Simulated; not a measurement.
A plane-wave DFT run (scalar-relativistic PAW potentials unless the input names others): input and command.

```yaml
crystal:
  lattice:
    - [3.1572031357, 0.0, 0.0]
    - [-1.5786015678, 2.7342181204, 0.0]
    - [0.0, 0.0, 29.2845726501]
  atoms:
    - { symbol: S, position: [0.3333333334, 0.6666666667, 0.2902552173] }
    - { symbol: W, position: [0.6666666667, 0.3333333333, 0.3439776934] }
    - { symbol: S, position: [0.3333333334, 0.6666666667, 0.3976587525] }
    - { symbol: S, position: [0.0073729983, 0.0147459966, 0.4979534614] }
    - { symbol: W, position: [0.3378174826, 0.6756349652, 0.5510226998] }
    - { symbol: S, position: [0.0331108476, 0.0662216953, 0.6091229278] }
    - { symbol: C, position: [0.5479033586, 1.0958067172, 0.6424057807], spin: 1.0 }
    - { symbol: H, position: [0.38823345, 0.7764669, 0.6653025868] }
basis:
  ecutwfc: 420
kpoints:
  mp_grid: { grid: [9, 9, 1] }
hamiltonian:
  xc: pbe
  dispersion: d3bj
scf:
  occupations: { method: gaussian, width: 0.05 }
  max_iter: 2
output:
  forces: true
  eigenvalues: true
magnetization:
  spin_polarized: true
efield:
  axis: 3
  dipole_correction: true
  ramp_width: 0.04
```

```bash
dft run input.yaml --threads 2 --pin off --max-ram 5120MiB --backend cpu --events-out ev --progress --plain --runs-dir out
```

Abridged log:
```
Basis set: ecut = 420 eV, 4861 PW (Γ), exchange–correlation on 48×48×400 points (8 copies of the dense FFT grid, shifted against one another)
Bands: 37, of which v1, the nominal top of the filled ones, is band 29 counted from 1 (28 counted from 0)
Symmetry: 2 space group operations
k-points: 25 of 81 (time reversal used)
SCF iter   1: F=—  HF=-24644.746570 eV  |F-HF|=—  |Δ(HF+E_count)|=         —  Δρ=2.39e-2 (↑1.92e-2 ↓2.39e-2) dr2=4.87e0  dr2_m=2.15e-1  M=0.116 μB ∫|m|=0.188 μB  β_m=0.34  ethr=3.10e-3  p=0.000 e·Å  D=1.34e-7 V/Å  ΔV_dip= 0.00 eV  dr2_dipole=3.42e-1  V_vac-E_F(+/−)=5.05/5.05 eV  ⟨swp⟩=7.5  Hψ=23613  notcnv=0
Mixer restart at iter 1: flushing history
efield: sawtooth ramp at fractional position 0.9578 (placed from the atoms, in the widest stretch of the axis that holds none; the zero of the levels goes with the place), width 0.0400; the density the first Hamiltonian is built on has a dipole p = 0.000 e·Å; the dipole correction subtracts the counter field D = 1.34e-7 V/Å, which shifts the + side's vacuum level by  0.00 eV against the − side's; the planar-averaged density in the ramp window peaks in size at 1.9e-6 e/Å³
spin=Collinear: LDOS preconditioning applied to the charge; magnetization (m = ρ↑ − ρ↓) channel mixes plain (no charge-response kernel on spin).
SCF iter   2: F=—  HF=-24646.277082 eV  |F-HF|=—  |Δ(HF+E_count)|=    1.53e0  Δρ=1.41e-2 (↑1.30e-2 ↓1.41e-2) dr2=1.63e0  dr2_m=1.03e-1  M=0.100 μB ∫|m|=0.167 μB  β_m=0.44  ethr=3.10e-3  p=0.004 e·Å  D=2.62e-3 V/Å  ΔV_dip=-0.08 eV  dr2_dipole=1.78e-1  V_vac-E_F(+/−)=4.58/4.65 eV  ⟨swp⟩=7.9  Hψ=16238  notcnv=0
density mixer auto → msr1: a metal under ldos (density of states about μ 0.69 of a free-electron gas's, 18 screened modes)
WARN: efield: at this solve's end the planar-averaged density reaches 2.67e-5 e/Å³ inside the ramp window [0.9236, 0.0319] (bound 1e-5 e/Å³), and -2.18e-5 e/Å³ on another of its planes; by the running means of the window's planes the mean density over a ramp is at most 1.62e-5 e/Å³, which is held to the bound (the quickstart, § The vacuum guard, A window that rings); the window's nearer edge stands 7.57 Å from this solve's nearest atom along the axis. Its work functions, free energy, forces, stress, dipole, levels and responses can be off, and this figure does not tell by how much. A short vac ...
```

**Question.** What should be changed?

**Answer.** The fault is too few SCF iterations (scf.max_iter: not typed → 2, the first being the value of the sound run). Setting it back cures it. The log, from which this was withheld above, says: «Error: did not converge after 2 iterations: dr2 = 1.63e0 (threshold 1.00e-7), under the density mixer `msr1`, the choice of which `scf.mixing.algorithm: auto` left to the run (`scf.mixing.algorithm: msr1` with `scf.mixing.negative_modes: turned` runs it from the first mix; on a metal `scf.mixing.preconditioner: ldos` does); raise `scf.max_iter`, which need not help a stalled SCF …» The run stopped without converging. A reference run on usual settings, whose relaxation ended at this geometry, converged, and the end of its own relaxation has largest force 0.068 eV/Å, no gap on the mesh.

It took 18 s on 2 threads of Intel(R) Xeon(R) Platinum 8488C (Sapphire Rapids), with other jobs on the host, peak memory 0.69 GiB.